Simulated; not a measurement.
ScB2:

```xyz
3
Lattice="3.1500 0.0000 0.0000 -1.5750 2.7280 0.0000 0.0000 0.0000 3.5200" Properties=species:S:1:pos:R:3 pbc="T T T"
Sc    0.0000    0.0000    0.0000
B     1.5750    0.9093    1.7600
B     0.0000    1.8187    1.7600
```

```yaml
Program: an electronic-structure code
Task: single point
Functional: PBE
Potentials_or_basis: built-in PAW
Cutoff: "420 eV (not typed: the program's choice for these potentials)"
k_mesh: 10 × 10 × 8
Occupations: fermi-dirac, width 0.05 eV
Spin: no spin polarisation
```

On this cell: pressure -0.8 GPa; largest force under 0.003 eV/Å; band gap on the k mesh none (metal or under the smearing width).

The same run follows on a disturbed copy (atoms moved at random, drawn with an rms of 0.05 Å):

```
Sc B
1.0
     3.15000    0.00000    0.00000
    -1.57500    2.72798    0.00000
     0.00000    0.00000    3.52000
Sc B
1 2
Direct
  0.00754 0.99281 0.99273
  0.64789 0.34442 0.50063
  0.34732 0.66109 0.48738
```

Problem. What does the disturbed cell give?

Solution. The energy (extrapolated to zero smearing) moves by +47.8 meV/atom; pressure 0.9 GPa; largest force 2.154 eV/Å; band gap on the k mesh none (metal or under the smearing width).

Forces in eV/Å, atoms in the order of the input:
```
Sc  -0.400  0.223  0.049
B    1.931 -0.892 -0.339
B   -1.531  0.669  0.290
```

Stress tensor (GPa, compression positive):
```
 1.29  0.15 -0.03
 0.15  0.24 -0.03
-0.03 -0.03  1.07
```

Run times: of two timed runs behind this (PBE single point; inputs of 3 atoms), the shorter took 0.95 s of wall time and the longer 6.7 s, on 2 threads of Arm Neoverse V1. Launch command: `dft run input.yaml --threads 2 --pin off --max-ram 5120MiB --backend cpu --events-out ev --progress --plain --runs-dir out`. The hosts were shared with other jobs. The program was a development build.
